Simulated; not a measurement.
KSbF₆ — 121Sb NMR of the central transition

Cell: a Materials Project structure (computed, not necessarily an observed phase).

Space group P4_2/mcm (No. 132); a = 5.1885, c = 9.7064 Å.

```csv
site,Wyckoff,site symmetry,x,y,z
K,2d,-42m,0.5000,0.5000,0.7500
Sb,2a,m.mm,0.0000,0.0000,0.0000
F5,8o,..m,0.8170,0.1830,0.1371
F7,4i,m.2m,0.2593,0.7407,0.5000
```

One atom of each set is listed.

Method: Kohn–Sham DFT, r2SCAN, plane waves and PAW, scalar-relativistic, 500 eV cutoff, Γ-centred 5×5×3 k-points, Fermi–Dirac smearing 0.02 eV.

121Sb has I = 5/2 and Q = -543.0 mb (Pyykkö 2018); at 23.5 T its Larmor frequency is ν₀ = 241.0 MHz (from the bare nuclear moment; shielding lowers the observed one by a per cent or two). Only the quadrupole interaction is simulated: positions count from each site's isotropic chemical shift, and J coupling is left out, as are shift anisotropy and dipolar coupling, which fast spinning averages.

(1) What does the 121Sb spectrum (fast magic-angle spinning) show for each site?

Answers

(1) 

```
site         first shell  C_Q (MHz)     η  P_Q (MHz)  δ_QIS (ppm)  breadth (kHz)
  Sb  6 F at 1.89–1.90 Å       12.9  0.67       13.8        -19.6           10.9
```

δ_QIS = −(ν_Q²/30ν₀²)[I(I+1) − 3/4](1 + η²/3) × 10⁶ ppm with ν_Q = 3|C_Q|/[2I(2I−1)]; it falls as 1/B₀² in ppm, and the breadth as 1/B₀ in kHz.

Without spin–orbit coupling (the program notes it for Sb) the gradients can shift by some per cent, and by up to a factor of two, as the program warns. With these PAW files V_zz is typically within 2 to 3 % of all-electron values, but misses above 10 % occur on Sb.

Cost: the run behind this (16 atoms in its input) took 52 s (wall time) on one thread of Arm Neoverse V1. The command was `dft run input.yaml --threads 1 --pin off --max-ram 2560MiB --backend cpu --events-out ev --progress --plain --runs-dir out`. The host was shared, so the time is rough. The program was a development build.
